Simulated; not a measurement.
# GaAs (F-43m): a volume series of phonon spectra, part 2 of 4

Which modes of GaAs drive its thermal expansion?

What experiment has found for this phase:
- volume expansion coefficient 16.2 1e-6/K, heat capacity C_P per formula unit 46.8 J/mol/K and bulk modulus 74.8 GPa near room temperature (given in “High-Throughput Prediction of Finite-Temperature Properties using the Quasi-Harmonic Approximation”, 2016, arXiv:1603.06924)

DFT LDA, scalar-relativistic, plane waves, PAW.

So far. Step 2 (A first coarse run): The start is under -1.9 GPa at this level and looks like an insulator or semiconductor on this mesh. Step 4 (Relaxing to small residual forces and stress): The residual pressure is 0.0036 GPa, small enough for phonons.

### 5. Phonons, V/V0 1

Phonons at this volume give one point of F(V, T); meshes stay fixed along the series.

File input.yaml:

```yaml
crystal:
  lattice:
    - [0.0, 2.801574852, 2.801574852]
    - [2.801574852, 0.0, 2.801574852]
    - [2.801574852, 2.801574852, 0.0]
  atoms:
    - { symbol: Ga, position: [0.0, 0.0, 0.0] }
    - { symbol: As, position: [0.25, 0.25, 0.25] }
kpoints:
  mp_grid: { grid: [12, 12, 12] }
hamiltonian:
  xc: lda
scf:
  occupations: { method: fixed }
output:
  eigenvalues: true
phonons:
  method: dfpt
  dielectric: true
  rigid_motions: translations
  qmesh: [4, 4, 4]
  temperatures: { t_max: 1000, t_step: 50 }
  qpath:
    path:
      - [[0.0, 0.0, 0.0], [-0.5, -0.5, 0.0], [-0.375, -0.375, 0.25]]
      - [[-0.375, 0.0, 0.375], [0.0, 0.0, 0.0], [0.0, 0.0, 0.5], [-0.5, -0.25, 0.25], [-0.5, -0.5, 0.0]]
    npoints: 10
```

Started as:

```
> dft run input.yaml --threads 4 --pin off --max-ram 16384MiB --backend cpu --events-out ev --progress --plain --runs-dir out
```

Numbers of over 12 decimals in the logs are rounded to 6 here.

Log:

```text
Warning: phonons: the dynamical matrix that this run interpolates holds no multipole term above the dipole-dipole one, and a site of this crystal is no centre of inversion, so its interpolated transverse optical and acoustic branches and sound speeds can stay off near Gamma, and the density of states and the thermodynamics with them. What a run solves at a wave vector of phonons.qpoints, Gamma apart, where the deck admits one, is free of this, and under fd what a larger phonons.supercell samples
[...]
Crystal: 2 atoms, lattice volume = 43.978 Å³
Basis set: ecut = 420 eV, 869 PW (Γ), exchange–correlation on 54×54×54 points (8 copies of the dense FFT grid, shifted against one another)
Bands: 18, of which v1, the nominal top of the filled ones, is band 14 counted from 1 (13 counted from 0)
Symmetry: 24 space group operations
k-points: 280 of 1728 (irreducible under 4 space group operations, time reversal used)
[...]
SCF iter   1: F=—  HF=-8481.300793 eV  |F-HF|=—  |Δ(HF+E_count)|=         —  Δρ=5.19e-3  dr2=7.72e-3  ethr=1.77e-3  ⟨swp⟩=4.8  Hψ=21311  notcnv=0  defer=485
[...]
SCF iter   8: F=-8481.297562 eV  HF=-8481.297562 eV  |F-HF|=7.28e-12  |Δ(HF+E_count)|=  6.91e-11  Δρ=6.72e-8  dr2=1.33e-12  ethr=1.00e-12  ⟨swp⟩=5.5  Hψ=22556  notcnv=0
SCF 1 converged in 8 iterations: F = -8481.297562 eV  dr2 = 1.33e-12
[...]
NSCF: frozen V_eff on 1 k-points
DFPT response loops at Γ: preconditioner auto → none (the input reference at scf.mixing.eps_inf says where Resta's filter doesn't serve); β = 0.50; Broyden in place of MSR1
── the response to a field inside a basis, on 14×14×14 k-points: an SCF that follows is theirs, and a resumed run solves both again ──
Bands: 15, of which v1, the nominal top of the filled ones, is band 14 counted from 1 (13 counted from 0)
k-points: 280
[...]
Eigensolver: Dense (280 Hₖ)
SCF iter   1: F=—  HF=-8481.295808 eV  |F-HF|=—  |Δ(HF+E_count)|=         —  Δρ=1.24e-4  dr2=3.09e-6  ethr=1.00e-1
[...]
SCF iter   4: F=-8481.295805 eV  HF=-8481.295805 eV  |F-HF|=8.82e-9  |Δ(HF+E_count)|=   1.01e-7  Δρ=4.61e-6  dr2=6.34e-9  ethr=1.72e-10
SCF 1 converged in 4 iterations: F = -8481.295805 eV  dr2 = 6.34e-9
[...]
WARN: field response: ε∞ stands inside a basis, on 14×14×14 points; the force constants stand on the 12×12×12 k-mesh, whose period is 9.24 times the interband length at k = (0.0000, 0.0000, 0.0000), direct gap 0.487 eV, under 14: take them and everything formed from them as unconverged, and compare with a denser kpoints.mp_grid
[...]
DFPT response loops at q = (0, 0, 0.25) (fractional): preconditioner auto → Resta (q_TF=auto, 2.531 Å⁻¹)  ε∞=11.1 (no band partly filled); β = 1.00, the filter's whole step (`scf.mixing.beta` (0.50) is not read by the response loops at its default; to damp them type it under 1.00, their step now; it binds the ground state too); Broyden in place of MSR1
[...]
SCF converged after 8 iterations
Free energy (F): -8481.297562 eV
[...]
Internal energy: -8481.297562 eV  (E = F + TS)
E sigma→0 (E₀):  -8481.297562 eV
Fermi energy:    8.239670 eV
[...]
--- Band table (eV; the first three rows and the last of 280) ---
  k-point 0: bands = [... 10 lower, -4.7391, 8.2397, 8.2397, 8.2397, 8.7269, 11.9351, 11.9351, 11.9351]
  k-point 1: bands = [... 10 lower, -4.6541, 6.9865, 8.1204, 8.1204, 9.5858, 12.0890, 12.1103, 12.1103]
  k-point 2: bands = [... 10 lower, -4.4066, 5.4511, 7.8415, 7.8415, 9.8356, 12.4995, 12.4995, 12.9000]
  k-point 279: bands = [... 10 lower, -2.0646, 1.4382, 4.5567, 4.7474, 12.8932, 12.9016, 13.6284, 14.2086]
--- Phonons (Γ-DFPT): 2 representative perturbations + reference, on 280 of 1728 k-points (Σ response iterations 6) ---
  k mesh reduced under 4 symmetry operations, with k and −k counted as one. Each operation leaves every solved perturbation unchanged. A smaller set is not considered because the run solves the response to a homogeneous field
  ASR residual: 6.135e-5 → 0.000e0 eV/Å²; symmetrization residual: 2.857e-6 eV/Å²
  ASR residual per site (eV/Å²): 5.89e-5 6.13e-5
  Γ frequencies (cm⁻¹): 0.00 0.00 0.00 268.71 268.71 268.71
  ε∞ (high-frequency dielectric tensor):
       14.000964     0.000000    -0.000000
        0.000000    14.000964     0.000000
       -0.000000     0.000000    14.000964
  ε⁰ (static dielectric tensor: ions relaxed, cell fixed):
       15.824375     0.000000    -0.000000
        0.000000    15.824375     0.000000
       -0.000000     0.000000    15.824375
  ε⁰ − ε∞ (ionic part):
        1.823411     0.000000    -0.000000
        0.000000     1.823411     0.000000
       -0.000000     0.000000     1.823411
  softest optical mode at Γ: 268.71 cm⁻¹; the repairs (sum rule, projections) moved no ω² at Γ by more than (0.54 cm⁻¹)²
  Born effective charges Z* (e; rows j = field, columns β = displacement):
    site 0:
         2.06145    0.00000   -0.00000
         0.00000    2.06145   -0.00000
        -0.00000    0.00000    2.06145
    site 1:
        -2.06145   -0.00000    0.00000
        -0.00000   -2.06145    0.00000
         0.00000   -0.00000   -2.06145
  Z* charge neutrality: 7.944e-5 e pre-enforcement
  solved inside a basis spanned on kpoints, on 14×14×14 k-points transformed towards the longest dipole: ε∞ is read to err by 4.0e-2, Z* by 1.6e-2 e (field_mesh: kpoints solves on kpoints); Z* is corrected for what the basis lacks
  optical modes at Γ without the LO–TO term, one row a degenerate level:
      ω (cm⁻¹)  modes    IR ((D/Å)²/amu)
        268.71      3             8.1442
  optical modes at Γ + LO–TO along q̂ = [1.0000, 0.0000, 0.0000]:
      ω (cm⁻¹)  modes    IR ((D/Å)²/amu)
        268.71      2             5.4295
        285.67      1             2.7147
  optical modes at Γ + LO–TO along q̂ = [0.0000, 1.0000, 0.0000]:
      ω (cm⁻¹)  modes    IR ((D/Å)²/amu)
        268.71      2             5.4295
        285.67      1             2.7147
  optical modes at Γ + LO–TO along q̂ = [0.0000, 0.0000, 1.0000]:
      ω (cm⁻¹)  modes    IR ((D/Å)²/amu)
        268.71      2             5.4295
        285.67      1             2.7147
--- Phonons (arbitrary-q DFPT): 8 irreducible q on the 4×4×4 mesh ---
  q = [0.0000, 0.0000, 0.0000] (star 1, of the zone-centre solve; hermiticity 5.96e-7, symmetrization 1.93e-13): -0.00 0.00 0.00 268.71 268.71 268.71
  q = [0.0000, 0.0000, 0.2500] (star 8, 2 solved perturbations on 936 of 1728 k-point pairs; hermiticity 4.83e-7, symmetrization 1.00e-12): 50.46 50.46 129.03 262.81 262.81 272.03
[...]
q = [0.0000, 0.2500, 0.2500] (star 6, 4 solved perturbations in 1608 linear systems a pass and spin channel, the states on 510 of 1728 k-point pairs; hermiticity 1.45e-6, symmetrization 5.77e-13): 68.04 68.04 131.61 255.75 255.75 275.95
[...]
sum rule: each row above includes the acoustic sum rule's correction from the zone centre's row sums; it moved no ω² by more than (0.48 cm⁻¹)²
  mesh force constants: q→R imaginary residual 1.90e-18; ASR residual 6.135e-5 → 0.000e0 eV/Å²; symmetrization residual 2.220e-15 eV/Å²
  interpolated dispersion: 63 rows × 6 modes
  density of states and harmonic sums: on the 20×20×20 q-mesh, interpolated from the force constants of a 4×4×4 supercell (with the dipole–dipole term)
  largest difference from the sums on the solved wave vectors: F 1.09e-2 eV, S 1.49e-5 and C_V 4.00e-6 eV/K
  zero-point energy: 0.067443 eV/cell   skipped modes (ω ≤ 0): 3   left out of the sums: 6.25e-5 of the cell's modes: C_V's classical limit lies that fraction below 3 k_B per atom; for a crystal, a wire or a layer, F and S can be off by more, and a phonons.interpolated_qmesh denser along its periods is the remedy for the sampling
```

It took 3.3 min on 4 threads of AMD EPYC 9R14 (Zen 4), shared host; peak memory 3.6 GiB; 12 min of CPU time.

Numbers from this step:

- Γ frequencies: 0, 0, 0, 268.7, 268.7, 268.7 cm⁻¹ (negative: imaginary)
- lowest frequency on the path: 0 cm⁻¹
- zero-point energy: 0.06744 eV/cell
- point group: -43m
- highest frequency: 285.7 cm⁻¹
- Debye temperature from the second moment: 369 K

LO-TO term included. Phonon branches along the path, in cm⁻¹:

```tsv
point	branch 1	branch 2	branch 3	branch 4	branch 5	branch 6
Γ	0	0	0	269	269	286
halfway	68	68	132	256	256	276
X	75	75	221	236	254	254
halfway	78	86	214	228	253	259
U	81	102	200	214	253	266
jump to K	81	102	200	214	253	266
halfway	59	88	133	255	260	269
Γ	0	0	0	269	269	286
halfway	50	50	129	263	263	272
L	59	59	206	237	262	262
halfway	78	96	186	224	257	267
W	97	108	197	203	254	265
halfway	86	91	208	220	255	260
X	75	75	221	236	254	254
```

The phonon branches as a text plot (rows in cm⁻¹):

```
    280 |*******                  **********
    268 |****   **      **********************    ************
    256 |    ********************            ********************
    244 |           *          *               **
    232 |            ***     **                  *****         **
    220 |            ** *** *                         ***    ****
    208 |           *  *** *                     **      ******
    196 |         **      *                     *  **    ****
    185 |                  *                   *     ****
    173 |        *          *                 *
    161 |                    **
    149 |       *              *             *
    137 |      *                *
    125 |                                   *
    113 |    **                  *                       ***
    101 |                *******           *          ********
     89 |              **       * **                 * **   ***
     77 |   *   ***************  *        *         ***       ***
     65 |      *               *    *             ***
     54 |  ****                 ****     *  ******
     42 |                         ***      *
     30 | **                        **  ***
     18 | *                          *  *
      6 |*                            **
         Γ           X  U|K            Γ         L        W     X
```

Tetrahedra on 20 20 20, mean over bins of 5 cm⁻¹. Phonon density of states against wavenumber; read off at these points:

```tsv
wavenumber (cm⁻¹)	phonon density of states (1/cm⁻¹/cell)
2	1.0e-5
12	2.3e-4
22	9.6e-4
32	0.0023
42	0.00457
52	0.00942
62	0.0308
72	0.0392
78	0.0591
82	0.0490
92	0.0355
102	0.0403
112	0.00226
122	0.00302
132	0.00399
142	0.00527
148	0.00605
158	0.00813
168	0.0112
178	0.0169
182	0.0258
188	0.0245
198	0.0109
208	0.00591
218	0.0170
228	0.0209
238	0.0205
248	0.0171
258	0.119
268	0.123
278	0.00885
288	1.7e-4
```

Harmonic. Thermo, by row:

```tsv
T (K)	F_vib (meV/atom)	S (J/mol-atom/K)	C_V (J/mol-atom/K)
0	33.72	0	0
50	33.13	3.684	6.829
100	29.36	10.96	14.61
150	21.85	17.83	19.04
200	11.06	23.65	21.27
250	-2.49	28.53	22.47
300	-18.39	32.7	23.18
350	-36.29	36.31	23.62
400	-55.94	39.48	23.92
450	-77.15	42.31	24.13
500	-99.75	44.86	24.28
550	-123.6	47.18	24.39
600	-148.6	49.31	24.48
650	-174.7	51.27	24.55
700	-201.7	53.09	24.6
750	-229.7	54.79	24.64
800	-258.5	56.38	24.68
850	-288.1	57.88	24.71
900	-318.5	59.29	24.73
950	-349.6	60.63	24.75
1000	-381.3	61.9	24.77
```

The modes has structure finer than the step of the table below, so its rows give means over 10 cm⁻¹, whole bins alone (the curve runs from -10 to 304 cm⁻¹). Peaks (cm⁻¹: height): As 76.9: 0.0256, 185.4: 0.0167, 256.5: 0.0666, 266.4: 0.0692; Ga 76.9: 0.0307, 185.4: 0.0134, 232.8: 0.0156, 256.5: 0.0598.

Phonopy on the run's constants, 17x17x17 mesh, Gaussian sigma 2.2 cm⁻¹. Table of modes by wavenumber; means over each step; values in 1/cm⁻¹/cell:

```tsv
wavenumber (cm⁻¹)	As	Ga
0	3.1e-5	2.7e-5
10	1.0e-4	9.6e-5
20	3.4e-4	3.2e-4
30	0.00119	0.00114
40	0.00198	0.00194
50	0.00398	0.00402
60	0.0118	0.0124
70	0.0177	0.0199
80	0.0228	0.0278
90	0.0160	0.0209
100	0.0147	0.0199
110	0.00382	0.00482
120	0.00142	0.00131
130	0.00196	0.00180
140	0.00258	0.00236
150	0.00348	0.00317
160	0.00464	0.00419
170	0.00656	0.00581
180	0.0112	0.00937
190	0.0116	0.00825
200	0.00624	0.00310
210	0.00469	0.00529
220	0.00749	0.0107
230	0.00892	0.0120
240	0.00831	0.0101
250	0.0261	0.0239
260	0.0609	0.0531
270	0.0355	0.0280
280	0.00355	0.00382
290	3.1e-4	3.4e-4
```

Born charge (rows field, columns displacement) (e), principal values of the symmetric part by kind of site:

```tsv
atom	atoms with these values	low	middle	high	mean
Ga1	1	2.06	2.06	2.06	2.06
As2	1	-2.06	-2.06	-2.06	-2.06
```

In full for Ga1:

```
2.06 0.00 0.00
0.00 2.06 0.00
0.00 0.00 2.06
```

ε∞:

```
14.00  0.00  0.00
 0.00 14.00  0.00
 0.00  0.00 14.00
```

No LO-TO term. Modes at Γ, with each element's share of the kinetic energy:

```tsv
mode	frequency (cm⁻¹)	symmetry	Ga %	As %
1	0.0	T2	48	52
2	0.0	T2	48	52
3	0.0	T2	48	52
4	268.7	T2	52	48
5	268.7	T2	52	48
6	268.7	T2	52	48
```

Displacements in mode 5 (268.7 cm⁻¹), the largest set to 1:
```
Ga1  0.00 -0.47  1.00
As2  0.00  0.44 -0.93
```

No mode is imaginary beyond numerical noise at the solved wavevectors.

### 6. A cell at another volume, V/V0 1.015

Symmetry fixes every atom, so a single point at the scaled cell gives the energy and pressure of this member.

The cell differs from the one that the last finished run ended in (a 3.962 → 3.982 Å, b 3.962 → 3.982 Å, c 3.962 → 3.982 Å).

input.yaml, the sections that differ from step 5:

```yaml
crystal:
  lattice:
    - [0.0, 2.8155132648, 2.8155132648]
    - [2.8155132648, 0.0, 2.8155132648]
    - [2.8155132648, 2.8155132648, 0.0]
  atoms:
    - { symbol: Ga, position: [0.0, 0.0, 0.0] }
    - { symbol: As, position: [0.25, 0.25, 0.25] }
output:
  forces: true
  stress: true
  eigenvalues: true
# kpoints, hamiltonian, scf: as in step 5
# phonons: removed
```

Log:

```text
[...]
Crystal: 2 atoms, lattice volume = 44.638 Å³
Basis set: ecut = 420 eV, 893 PW (Γ)
Bands: 18, of which v1, the nominal top of the filled ones, is band 14 counted from 1 (13 counted from 0)
Symmetry: 24 space group operations
[...]
k-points: 72 of 1728 (time reversal used)
[...]
SCF iter   1: F=—  HF=-8481.298646 eV  |F-HF|=—  |Δ(HF+E_count)|=         —  Δρ=5.20e-3  dr2=8.08e-3  ethr=1.77e-3  ⟨swp⟩=4.8  Hψ=5421  notcnv=0  defer=119
[...]
SCF iter   6: F=-8481.295345 eV  HF=-8481.295345 eV  |F-HF|=2.98e-9  |Δ(HF+E_count)|=   1.22e-8  Δρ=3.93e-6  dr2=3.56e-9  ethr=3.15e-10  ⟨swp⟩=4.5  Hψ=6156  notcnv=0
SCF 1 converged in 6 iterations: F = -8481.295345 eV  dr2 = 3.56e-9
[...]
SCF converged after 6 iterations
Free energy (F): -8481.295345 eV
[...]
Internal energy: -8481.295345 eV  (E = F + TS)
E sigma→0 (E₀):  -8481.295345 eV
Fermi energy:    8.033508 eV
[...]
--- Stress (GPa, compression-positive) ---
       -1.064928      -0.000000      -0.000000
        0.000000      -1.064928       0.000000
       -0.000000       0.000000      -1.064928
  P = ⅓ Tr σ = -1.0649 GPa (-10.649 kbar)
--- Band table (eV; the first three rows and the last of 72) ---
  k-point 0: bands = [... 10 lower, -4.8360, 8.0335, 8.0335, 8.0335, 8.4084, 11.7251, 11.7251, 11.7251]
  k-point 1: bands = [... 10 lower, -4.7529, 6.7607, 7.9171, 7.9171, 9.3004, 11.8685, 11.8967, 11.8967]
  k-point 2: bands = [... 10 lower, -4.5109, 5.2494, 7.6444, 7.6444, 9.5683, 12.2795, 12.2795, 12.6453]
  k-point 71: bands = [... 10 lower, -2.2323, 1.2963, 4.4220, 4.6125, 12.6252, 12.6782, 13.3735, 13.9954]
```

It took 1.8 s on 4 threads; peak memory 0.45 GiB; 3.7 s of CPU time.

Numbers from this step:

- pressure: -1.065 GPa
- gap on the k-mesh: 0.3749 eV
- volume per atom: 22.32 Å³

At this level the gap is 0.37 eV on the k-mesh of the self-consistent run, which can miss the band edges.

### 7. Lattice dynamics at this volume, V/V0 1.015

The same q-mesh and k-mesh are kept at every volume, so that much of their error can cancel in the differences.

input.yaml, the sections that differ from step 6:

```yaml
output:
  eigenvalues: true
phonons:
  method: dfpt
  dielectric: true
  rigid_motions: translations
  qmesh: [4, 4, 4]
  temperatures: { t_max: 1000, t_step: 50 }
  qpath:
    path:
      - [[0.0, 0.0, 0.0], [-0.5, -0.5, 0.0], [-0.375, -0.375, 0.25]]
      - [[-0.375, 0.0, 0.375], [0.0, 0.0, 0.0], [0.0, 0.0, 0.5], [-0.5, -0.25, 0.25], [-0.5, -0.5, 0.0]]
    npoints: 10
# crystal, kpoints, hamiltonian, scf: as in step 6
```

Log:

```text
[...]
Crystal: 2 atoms, lattice volume = 44.638 Å³
Basis set: ecut = 420 eV, 893 PW (Γ), exchange–correlation on 54×54×54 points (8 copies of the dense FFT grid, shifted against one another)
Bands: 18, of which v1, the nominal top of the filled ones, is band 14 counted from 1 (13 counted from 0)
Symmetry: 24 space group operations
[...]
optical modes at Γ + LO–TO along q̂ = [0.0000, 1.0000, 0.0000]:
      ω (cm⁻¹)  modes    IR ((D/Å)²/amu)
        263.84      2             5.5826
        280.71      1             2.7913
  optical modes at Γ + LO–TO along q̂ = [0.0000, 0.0000, 1.0000]:
      ω (cm⁻¹)  modes    IR ((D/Å)²/amu)
        263.84      2             5.5826
        280.71      1             2.7913
--- Phonons (arbitrary-q DFPT): 8 irreducible q on the 4×4×4 mesh ---
[...]
interpolated dispersion: 63 rows × 6 modes
[...]
[key lines of the parts left out:]
SCF converged after 7 iterations
Free energy (F): -8481.295345 eV
Fermi energy:    8.033510 eV
```

It took 3.3 min on 4 threads; peak memory 3.7 GiB; 12 min of CPU time.

No mode is imaginary beyond numerical noise at the solved wavevectors. The highest zone-centre mode (no LO–TO term) moved by -1.8 % for a volume change of +1.5 %.

### 8. Single point at a scaled cell, V/V0 0.985

Symmetry fixes every atom, so a single point at the scaled cell gives the energy and pressure of this member.

The cell differs from the one that the last finished run ended in (a 3.982 → 3.942 Å, b 3.982 → 3.942 Å, c 3.982 → 3.942 Å).

input.yaml, the sections that differ from step 7:

```yaml
crystal:
  lattice:
    - [0.0, 2.7874963488, 2.7874963488]
    - [2.7874963488, 0.0, 2.7874963488]
    - [2.7874963488, 2.7874963488, 0.0]
  atoms:
    - { symbol: Ga, position: [0.0, 0.0, 0.0] }
    - { symbol: As, position: [0.25, 0.25, 0.25] }
output:
  forces: true
  stress: true
  eigenvalues: true
# kpoints, hamiltonian, scf: as in step 7
# phonons: removed
```

Log:

```text
[...]
Crystal: 2 atoms, lattice volume = 43.318 Å³
Basis set: ecut = 420 eV, 869 PW (Γ)
Bands: 18, of which v1, the nominal top of the filled ones, is band 14 counted from 1 (13 counted from 0)
Symmetry: 24 space group operations
[...]
k-points: 72 of 1728 (time reversal used)
[...]
--- Band table (eV; the first three rows and the last of 72) ---
  k-point 0: bands = [... 10 lower, -4.6395, 8.4523, 8.4523, 8.4523, 9.0548, 12.1513, 12.1513, 12.1513]
  k-point 1: bands = [... 10 lower, -4.5525, 7.2172, 8.3300, 8.3300, 9.8815, 12.3165, 12.3301, 12.3301]
  k-point 2: bands = [... 10 lower, -4.2993, 5.6578, 8.0449, 8.0449, 10.1109, 12.7260, 12.7260, 13.1633]
  k-point 71: bands = [... 10 lower, -1.8919, 1.5844, 4.6955, 4.8863, 13.1146, 13.1856, 13.8904, 14.4282]
[key lines of the parts left out:]
SCF converged after 6 iterations
Free energy (F): -8481.295182 eV
Fermi energy:    8.452299 eV
P = ⅓ Tr σ = 1.1666 GPa (11.666 kbar)
```

Elapsed: 0.86 s, on 4 threads; peak memory 0.45 GiB.

The run ends at a pressure of 1.17 GPa.

(Part 2 of 4 ends here.)

[Logs are printed without paths, hosts, clocks, repeated set-up lines and the standing remarks that a program may print on its own settings, such as how far it seeks lower states.]

[Hosts, paths, dates, database ids (printed as entryN), source tags and the programs' standing remarks are cut or masked in the printed files.]

[A step with changed settings may run another functional than the one named; its input shows which.]

[Of the runs on displaced cells, only some may be shown.]
